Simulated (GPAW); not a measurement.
# AlAs (F-43m) in GPAW: settings compared, part 3 of 3

GPAW 26.7.0. The steps go on from the part before.

## Step 6: Band structure, PBE

File run.py:

```python
from ase import Atoms
from ase.dft.bandgap import bandgap
from ase.io import write
from gpaw import GPAW

atoms = Atoms(['As', 'Al'],
              cell=[[0.0, 2.8304, 2.8304],
                    [2.8304, 0.0, 2.8304],
                    [2.8304, 2.8304, 0.0]],
              scaled_positions=[[0.75, 0.75, 0.75],
                                [0.0, 0.0, 0.0]],
              pbc=True)

calc = GPAW(mode='lcao',
            h=0.2,
            basis='dzp',
            xc='PBE',
            kpts={'size': (8, 8, 8), 'gamma': True},
            occupations={'name': 'fermi-dirac', 'width': 0.05},
            convergence={'density': 1e-05, 'energy': 1e-05},
            maxiter=150,
            txt='gpaw.txt')
atoms.calc = calc
energy = atoms.get_potential_energy()
forces = atoms.get_forces()
calc.write('gs.gpw')
write('result.traj', atoms)
print(f'Energy: {energy:.6f} eV')
print('Forces (eV/A):')
print(forces.round(4))
print('Fermi level:', round(calc.get_fermi_level(), 4), 'eV')
print(f'Gap: {bandgap(calc)[0]:.4f} eV, direct: {bandgap(calc, direct=True)[0]:.4f} eV')

path = atoms.cell.bandpath('GXWKGLUWLK,UX', npoints=80, eps=1e-4)
bs_calc = calc.fixed_density(kpts=path, symmetry='off', txt='bands.txt')
bs = bs_calc.band_structure()
bs.write('bs.json')
print(f'Gap on the path: {bandgap(bs_calc)[0]:.4f} eV')
```

Potentials or basis: GPAW PAW data sets (gpaw-data 1.2.1), lcao:dzp.

The run is started by

```sh
> OMP_NUM_THREADS=1 python run.py
```

gpaw.txt:

```text
__  _  _
 | _ |_)|_||  |
 |__||  | ||/\| - 26.7.0

Input parameters:
  mode=LCAO(),
  basis={'default': 'dzp'},
  convergence={'density': 1e-05, 'energy': 1e-05},
  h=0.2,
  kpts=MonkhorstPack(size=(8, 8, 8), gamma=True),
  maxiter=150,
  occupations=Occupations(name='fermi-dirac', width=0.05),
  xc=XC(name='PBE')

                    As

       Al

Atoms  # Å, Bohr magnetons
|   | symbol |        x |        y |        z |    initial magnetic moments |
|---|--------|----------|----------|----------|-----------------------------|
| 0 |     As | 4.245600 | 4.245600 | 4.245600 | ( 0.0000,  0.0000,  0.0000) |
| 1 |     Al | 0.000000 | 0.000000 | 0.000000 | ( 0.0000,  0.0000,  0.0000) |

Unit cell  # Å
| periodic |        x |        y |        z |  lengths |    angles |
|----------|----------|----------|----------|----------|-----------|
|      yes | 0.000000 | 2.830400 | 2.830400 | 4.002790 | 60.000000 |
|      yes | 2.830400 | 0.000000 | 2.830400 | 4.002790 | 60.000000 |
|      yes | 2.830400 | 2.830400 | 0.000000 | 4.002790 | 60.000000 |

Number of symmetries: 24
Symmetry operations  # r_c * U_cc + t_c -> r_c
|    | kind |            matrix            |
|----|------|------------------------------|
|  0 |  E   |  1, 0, 0,  0, 1, 0,  0, 0, 1 |
|  1 |  σ   |  1, 0, 0,  0, 0, 1,  0, 1, 0 |
|  2 |  σ   |  1, 0,-1,  0, 1,-1,  0, 0,-1 |
|  3 |  C3  |  1, 0,-1,  0, 0,-1,  0, 1,-1 |
|  4 |  C3  |  1,-1, 0,  0,-1, 1,  0,-1, 0 |
|  5 |  σ   |  1,-1, 0,  0,-1, 0,  0,-1, 1 |
|  6 |  σ   |  0, 1, 0,  1, 0, 0,  0, 0, 1 |
|  7 |  C3  |  0, 1, 0,  0, 0, 1,  1, 0, 0 |
|  8 |  C2  |  0, 1,-1,  1, 0,-1,  0, 0,-1 |
|  9 |  S4  |  0, 1,-1,  0, 0,-1,  1, 0,-1 |
| 10 |  C3  |  0, 0, 1,  1, 0, 0,  0, 1, 0 |
| 11 |  σ   |  0, 0, 1,  0, 1, 0,  1, 0, 0 |
| 12 |  S4  |  0, 0,-1,  1, 0,-1,  0, 1,-1 |
| 13 |  C3  |  0, 0,-1,  0, 1,-1,  1, 0,-1 |
| 14 |  S4  |  0,-1, 1,  1,-1, 0,  0,-1, 0 |
| 15 |  C2  |  0,-1, 1,  0,-1, 0,  1,-1, 0 |
| 16 |  C3  |  0,-1, 0,  1,-1, 0,  0,-1, 1 |
| 17 |  S4  |  0,-1, 0,  0,-1, 1,  1,-1, 0 |
| 18 |  S4  | -1, 1, 0, -1, 0, 1, -1, 0, 0 |
| 19 |  C3  | -1, 1, 0, -1, 0, 0, -1, 0, 1 |
| 20 |  C3  | -1, 0, 1, -1, 1, 0, -1, 0, 0 |
| 21 |  S4  | -1, 0, 1, -1, 0, 0, -1, 1, 0 |
| 22 |  σ   | -1, 0, 0, -1, 1, 0, -1, 0, 1 |
| 23 |  C2  | -1, 0, 0, -1, 0, 1, -1, 1, 0 |

BZ-sampling:
  Number of BZ points: 512
  Number of IBZ points: 29

  Monkhorst-Pack size: [8, 8, 8]
  Monkhorst-Pack shift: [0.0625, 0.0625, 0.0625]

K-points  # in reciprocal-cell coordinates
|     |                                coordinates |     weight |
|-----|--------------------------------------------|------------|
|   0 | (  0.00000000,   0.00000000,   0.00000000) | 0.00195312 |
|   1 | (  0.12500000,   0.12500000,   0.00000000) | 0.01171875 |
|   2 | (  0.12500000,   0.12500000,   0.12500000) | 0.01562500 |
|   3 | (  0.25000000,   0.12500000,   0.12500000) | 0.02343750 |
|   4 | (  0.25000000,   0.25000000,   0.00000000) | 0.01171875 |
|   5 | (  0.25000000,   0.25000000,   0.12500000) | 0.04687500 |
|   6 | (  0.25000000,   0.25000000,   0.25000000) | 0.01562500 |
|   7 | (  0.37500000,   0.25000000,  -0.37500000) | 0.04687500 |
|   8 | (  0.37500000,   0.25000000,   0.12500000) | 0.04687500 |
|   9 | (  0.37500000,   0.25000000,   0.25000000) | 0.04687500 |
| ... |                                            |            |
|  28 | (  0.50000000,   0.50000000,   0.50000000) | 0.00781250 |

basis functions: 26
Spin-components: 1 (collinear spins)
Bands:           8
Projectors:      10
Spin-degeneracy: 2
Datatype:        <class 'complex'>

Parallelization:
  kpt:    1
  domain: 1
  band:   1

Density:
  Valence electrons: 8.0
  Components: 1
  Grid points: [16 16 16]
  Charge: 0.0  # |e|

Potential:
  Grid points: [16 16 16]

species:
  As:
    name:    Arsenic
    Z:       33.0
    valence: 5
    core:    28
    charge:  0.0  # [|e|]
    compensation charges:
      type: gauss
      rc: 0.33  # [Å]
      lmax: 2
    cutoffs:
      filter: 1.87  # [Å]
      core: 2.96  # [Å]
    projectors
[... 143 lines left out ...]
|   4 | (  0.25000000,   0.25000000,   0.00000000) | 0.01171875 |
|   5 | (  0.25000000,   0.25000000,   0.12500000) | 0.04687500 |
|   6 | (  0.25000000,   0.25000000,   0.25000000) | 0.01562500 |
|   7 | (  0.37500000,   0.25000000,  -0.37500000) | 0.04687500 |
|   8 | (  0.37500000,   0.25000000,   0.12500000) | 0.04687500 |
|   9 | (  0.37500000,   0.25000000,   0.25000000) | 0.04687500 |
| ... |                                            |            |
|  28 | (  0.50000000,   0.50000000,   0.50000000) | 0.00781250 |

basis functions: 26
Spin-components: 1 (collinear spins)
Bands:           8
Projectors:      10
Spin-degeneracy: 2
Datatype:        <class 'complex'>

Parallelization:
  kpt:    1
  domain: 1
  band:   1

Density:
  Valence electrons: 8.0
  Components: 1
  Grid points: [16 16 16]
  Charge: 0.0  # |e|

Potential:
  Grid points: [16 16 16]

species:
  As:
    name:    Arsenic
    Z:       33.0
    valence: 5
    core:    28
    charge:  0.0  # [|e|]
    compensation charges:
      type: gauss
      rc: 0.33  # [Å]
      lmax: 2
    cutoffs:
      filter: 1.87  # [Å]
      core: 2.96  # [Å]
    projectors
    | kind |    occ | energy [eV] | rcut [Å] |
    |------|--------|-------------|----------|
    |   4s |  2.000 |     -14.487 |    1.058 |
    |   4p |  3.000 |      -5.196 |    1.058 |
    |    s |        |      12.725 |    1.058 |
    |    p |        |      22.016 |    1.058 |
    |    d |        |       0.000 |    1.058 |

    LCAO basis set for As:
      Name: dzp
      File: <dir>
      Number of radial functions: 5
      Number of spherical harmonics: 13
        l=0, rc=6.1250 Bohr: 4s-sz confined orbital
        l=1, rc=7.9531 Bohr: 4p-sz confined orbital
        l=0, rc=3.4219 Bohr: 4s-dz split-valence wave
        l=1, rc=4.6094 Bohr: 4p-dz split-valence wave
        l=2, rc=7.9531 Bohr: d-type Gaussian polarization
      Number of RI-basis functions 0

  Al:
    name:    Aluminium
    Z:       13.0
    valence: 3
    core:    10
    charge:  0.0  # [|e|]
    compensation charges:
      type: gauss
      rc: 0.34  # [Å]
      lmax: 2
    cutoffs:
      filter: 1.91  # [Å]
      core: 2.36  # [Å]
    projectors
    | kind |    occ | energy [eV] | rcut [Å] |
    |------|--------|-------------|----------|
    |   3s |  2.000 |      -7.753 |    1.085 |
    |   3p |  1.000 |      -2.712 |    1.085 |
    |    s |        |      19.459 |    1.085 |
    |    p |        |      24.499 |    1.085 |
    |    d |        |       0.000 |    1.085 |

    LCAO basis set for Al:
      Name: dzp
      File: <dir>
      Number of radial functions: 5
      Number of spherical harmonics: 13
        l=0, rc=7.8750 Bohr: 3s-sz confined orbital
        l=1, rc=10.4219 Bohr: 3p-sz confined orbital
        l=0, rc=4.6094 Bohr: 3s-dz split-valence wave
        l=1, rc=6.2812 Bohr: 3p-dz split-valence wave
        l=2, rc=10.4219 Bohr: d-type Gaussian polarization
      Number of RI-basis functions 0

Reference energy: -68106.396865  # eV

eigensolver:
  <gpaw.new.lcao.eigensolver.LCAOEigensolver object>
density mixing:
  MSR1-Mixer
  Pratt-step length: 0.05
  Maximum mixing coefficient: 0.75
  Old densities: 10
  SVD Regularization: 0.005
  Good broyden scale: 1.0
  Trust region scale: 1.0
  Backstep threshold: 4.0
  History deletion threshold: 6.0
  Fourier metric: weight=20.0, sigma=0.015

occupation numbers:
  Fermi-Dirac:
    width: 0.0500  # eV

FastPoissonSolver using
    Stencil: 12*3+1=37 point O(h^6) finite-difference Laplacian
    FFT axes: [np.int64(0), np.int64(1), np.int64(2)]
    FST axes: []

xc functional:
  name: PBE with 2 nearest neighbor stencil
interpolation: tri-quintic # 5. degree polynomial

convergence criteria:
- Maximum integral of absolute [dens]ity change: 1e-05 electrons / valence electron
- Maximum [total energy] change in last 3 cyles: 1e-05 eV / valence electron
- Maximum integral of absolute [eigenst]ate change: 4e-08 eV^2 / valence electron
maximum number of iterations: 150

SCF iterations
|iter     | |      energy | eigst |  dens |
|---------|-|-------------|-------|-------|
|iter:   1| |   -9.196111 |      c|       |
|iter:   2| |   -9.184961 |      c| -0.90 |
|iter:   3| |   -9.151638 |      c| -0.93 |
|iter:   4| |   -9.153901 |      c| -1.53 |
|iter:   5| |   -9.154005 |      c| -2.17 |
|iter:   6| |   -9.154005 |      c| -3.42 |
|iter:   7| |   -9.154005c|      c| -4.00 |
|iter:   8| |   -9.154005c|      c| -4.67 |
|iter:   9| |   -9.154005c|      c| -5.97c|

Converged in 9 steps
Energy contributions relative to reference atoms: (reference = -68106.396865)

Energy contributions:
  Kinetic:          20.491269
  Coulomb:         -18.126522
  Zero:             -0.001722
  External:          0.000000
  Xc:              -11.517030
  Entropy:          -0.000000
  Spinorbit:         0.000000
  ----------------------------
  Free energy:      -9.154005
  Extrapolated:     -9.154005

dipole moment: (-6.289939, -6.289939, -6.289939)  # |e|*Ang

Fermi level: 5.066
Eigenvalues  # (at kpt = [0.000, 0.000, 0.000])
| band index |      eig [eV] | occ [0-2] |
|------------|---------------|-----------|
|          0 |        -7.562 |     2.000 |
|          1 |         4.326 |     2.000 |
|          2 |         4.326 |     2.000 |
|          3 |         4.326 |     2.000 |
|          4 |         6.402 |     0.000 |
|          5 |         8.714 |     0.000 |
|          6 |         8.714 |     0.000 |
|          7 |         8.714 |     0.000 |

Gap: 1.466 eV
Transition (v -> c):
  (s=0, k=0, n=3, [0.00, 0.00, 0.00]) -> (s=0, k=24, n=4, [0.50, 0.50, 0.00])
Direct/indirect transitions are different
Direct gap: 2.075 eV
Transition at: (s=0, k=0, n=3, [0.00, 0.00, 0.00])

Forces  # eV/Ang
|       x |        y |        z |
|---------|----------|----------|
| 0.00000 |  0.00000 | -0.00000 |  # As   0
| 0.00000 | -0.00000 |  0.00000 |  # Al   1

# Writing to gs.gpw (mode='')
```

Results:

```yaml
Free_energy: -9.1540 eV
Band_gap_on_the_k_mesh: 1.47 eV, indirect (least direct gap 2.08 eV)
Band_gap_along_the_path: 1.47 eV, indirect (least direct gap 2.08 eV)
```

Levels at the corners of the path, in eV from the valence-band top:
| point | band 2 | band 3 | band 4 | band 5 | band 6 | band 7 |
| --- | --- | --- | --- | --- | --- | --- |
| Γ | 0.00 | 0.00 | 0.00 | 2.08 | 4.39 | 4.39 |
| X | -5.46 | -2.19 | -2.19 | 1.47 | 2.42 | 10.57 |
| W | -5.13 | -3.19 | -2.85 | 4.48 | 5.87 | 5.89 |
| K | -5.21 | -3.43 | -1.82 | 2.29 | 5.17 | 8.54 |
| Γ | 0.00 | 0.00 | 0.00 | 2.08 | 4.39 | 4.39 |
| L | -5.60 | -0.84 | -0.84 | 2.17 | 4.93 | 4.93 |
| U | -5.21 | -3.43 | -1.82 | 2.29 | 5.17 | 8.54 |
| W | -5.13 | -3.19 | -2.85 | 4.48 | 5.87 | 5.89 |
| L | -5.60 | -0.84 | -0.84 | 2.17 | 4.93 | 4.93 |
| K | -5.21 | -3.43 | -1.82 | 2.29 | 5.17 | 8.54 |
| U | -5.21 | -3.43 | -1.82 | 2.29 | 5.17 | 8.54 |
| X | -5.46 | -2.19 | -2.19 | 1.47 | 2.42 | 10.57 |

Caveat: the real-space grid adds noise to forces; the basis of atomic orbitals isn't converged, which shifts pressures, moduli and gaps.

## Step 7: Band structure, PBE

Edit run.py of step 6 so:

```diff
@@ -15,3 +15,3 @@
             h=0.2,
-            basis='dzp',
+            basis='dz(dzp)',
             xc='PBE',
@@ -33,3 +33,3 @@
 
-path = atoms.cell.bandpath('GXWKGLUWLK,UX', npoints=80, eps=1e-4)
+path = atoms.cell.bandpath('GXWKGLUWLK,UX', npoints=100, eps=1e-4)
 bs_calc = calc.fixed_density(kpts=path, symmetry='off', txt='bands.txt')
```

Potentials or basis: GPAW PAW data sets (gpaw-data 1.2.1), lcao:dz(dzp).

The run is started by

```sh
> OMP_NUM_THREADS=1 python run.py
```

The run converged, but some of its settings lie outside the range that counts as converged, so its numbers aren't taken as properties of the crystal.

Results:

| Property | Result |
| --- | --- |
| Free energy | -8.6537 eV |
| Band gap on the k mesh | 1.70 eV, indirect (least direct gap 1.80 eV) |
| Band gap along the path | 1.70 eV, indirect (least direct gap 1.80 eV) |

Caveat: the real-space grid adds noise to forces; the basis of atomic orbitals isn't converged, which shifts pressures, moduli and gaps.

## Step 8: Overview

| task | potentials or basis | k mesh | cutoff (eV) | smearing | response ecut | response k mesh | response bands | kernels | coarser k mesh | grid spacing | gap on the mesh (eV) |
| --- | --- | --- | --- | --- | --- | --- | --- | --- | --- | --- | --- |
| dielectric tensor | GPAW PAW data sets (gpaw-data 1.2.1), pw | 7 × 7 × 7 | 400 | fermi-dirac 0.001 eV | 80 eV | 20 × 20 × 20 | 24 | ["RPA"] | 20 × 20 × 20 | - | 1.54 |
| band structure | GPAW PAW data sets (gpaw-data 1.2.1), fd | 8 × 8 × 8 | - | fermi-dirac 0.05 eV | - | - | - | - | - | 0.16 Å | 1.43 |
| band structure | GPAW PAW data sets (gpaw-data 1.2.1), lcao:dzp | 8 × 8 × 8 | - | fermi-dirac 0.05 eV | - | - | - | - | - | 0.2 Å | 1.47 |

Alike in all rows: level PBE; no spin polarisation; cell as given.

Caveats: the real-space grid adds noise to forces (some runs); the long-wavelength limit can be off by a per cent or two (some runs); the basis of atomic orbitals isn't converged, which shifts pressures, moduli and gaps (some runs).

Absolute energies hang on the potentials; compare differences alone.

## Step 9: Comparison with measurements

Step 2. Against the measured high-frequency dielectric constant of AlAs, 8.16 (a printed reference work, textbook), the calculated 8.51 is off by +4.3 %.
